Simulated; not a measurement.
## How much do the gradients of NaTaO3 depend on the method?

Cell: a COD entry, ions relaxed with PBE at fixed cell.

```cif
data_NaTaO3
_symmetry_space_group_name_H-M 'Pnma'
_symmetry_Int_Tables_number 62
_cell_length_a 5.5212
_cell_length_b 7.7890
_cell_length_c 5.4768
_cell_angle_alpha 90.000
_cell_angle_beta 90.000
_cell_angle_gamma 90.000
loop_
_atom_site_label
_atom_site_type_symbol
_atom_site_symmetry_multiplicity
_atom_site_Wyckoff_symbol
_atom_site_fract_x
_atom_site_fract_y
_atom_site_fract_z
Na Na 4 c 0.5250 0.2500 0.0042
Ta Ta 4 a 0.0000 0.0000 0.0000
O9 O 4 c 0.9857 0.2500 0.9296
O13 O 8 d 0.2886 0.0360 0.2106
```

One atom of each set is listed.

First run. Method: Kohn–Sham DFT, PBE, plane waves and PAW, scalar-relativistic, 420 eV cutoff, Γ-centred 5×3×5 k-points, Fermi–Dirac smearing 0.02 eV.

```
site  V_zz (10²¹ V/m²)     η
  Na             -0.59  0.84
  Ta              2.16  0.11
  O9              1.64  0.27
 O13              1.63  0.31
```

Second run. The same atoms and settings, except that the functional is r2SCAN and the cutoff is 500 eV.

**Question.** Given the first result, estimate the second.

**Answer.** 

```tsv
site	V_zz	η	change of V_zz
Na	-0.63	0.85	-0.04
Ta	2.15	0.08	-0.01
O9	1.85	0.24	+0.21
O13	1.85	0.30	+0.22
```

The largest change of V_zz is on O13, from 1.63 to 1.85. In per cent, |V_zz| changes by +7 on Na, 0 on Ta, +13 on O (all sites that start above 0.5).

Without spin–orbit coupling the gradients at and beside Ta can be off by some per cent, at some sites by more. With these PAW files V_zz is typically within 2 to 3 % of all-electron values, but misses above 10 % occur on Ta.

Time and hardware: of two timed runs behind this (inputs of 20 atoms), the shorter took 45 s of wall time and the longer 78 s, on one thread of Intel Xeon Platinum 8488C (Sapphire Rapids). Launch command: `dft run input.yaml --threads 1 --pin off --max-ram 3072MiB --backend cpu --events-out ev --progress --plain --runs-dir out`. The hosts were shared, so the times are rough. The program was a development build.
